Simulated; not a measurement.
**CuO (Tenorite) under changes of volume**

One of the cells (10.135 Å³/atom); the others are scaled copies at fixed shape and fractional positions:

```
CELL_PARAMETERS angstrom
2.34185 -1.71130 0.00000
2.34185 1.71130 0.00000
-0.85003 0.00000 5.05787
ATOMIC_POSITIONS crystal
Cu 0.50000 0.00000 0.50000
Cu 0.00000 0.50000 0.00000
O 0.41840 0.58160 0.75000
O 0.58160 0.41840 0.25000
```

- Program: an electronic-structure code
- Functional: r2SCAN
- Potentials or basis: built-in PAW
- Cutoff: 500 eV (not typed: the program's choice for these potentials)
- k mesh: 10 × 10 × 5
- Occupations: fermi-dirac, width 0.05 eV
- Spin: no spin polarisation

```csv
volume (Å³/atom),energy over the lowest point (meV/atom),pressure (GPa),largest force (eV/Å)
9.527,18.11,11.6,0.069
9.730,6.53,6.8,0.147
9.932,0.69,2.5,0.219
10.135,0.00,-1.3,0.285
10.338,3.89,-4.7,0.346
10.540,11.87,-7.8,0.402
10.743,?,?,?
```

What does the run at 10.743 Å³/atom give?

Energy over the lowest point 23.51 meV/atom; pressure -10.5 GPa; largest force 0.453 eV/Å.

Worked out: A Birch-Murnaghan fit of order 3 (a polynomial in V^(-2/3)) to the other rows has its minimum at 10.06 Å³/atom with B0 = V·E''(V) = 187 GPa and B' = 4.5 at fixed shape and positions, which overstates the stiffness. It gives 23.58 meV/atom at 10.743 Å³/atom, against the run's 23.51, and -dE/dV = -10.6 GPa, against -10.5.

Energies are extrapolated to zero smearing.

Caveats: the run has no spin polarisation; the PAW data sets come from PBE, with cores solved anew for the run's functional, which leaves a small shift of forces and pressure.

Timing: 7 timed runs behind this (r2SCAN single point; inputs of 4 atoms) took 9.5 to 12 s of wall time each (median 11 s), on 2 threads of Arm Neoverse V1. Launch command: `dft run input.yaml --threads 2 --pin off --max-ram 5120MiB --backend cpu --events-out ev --progress --plain --runs-dir out`. The hosts were shared, and the program was a development build.
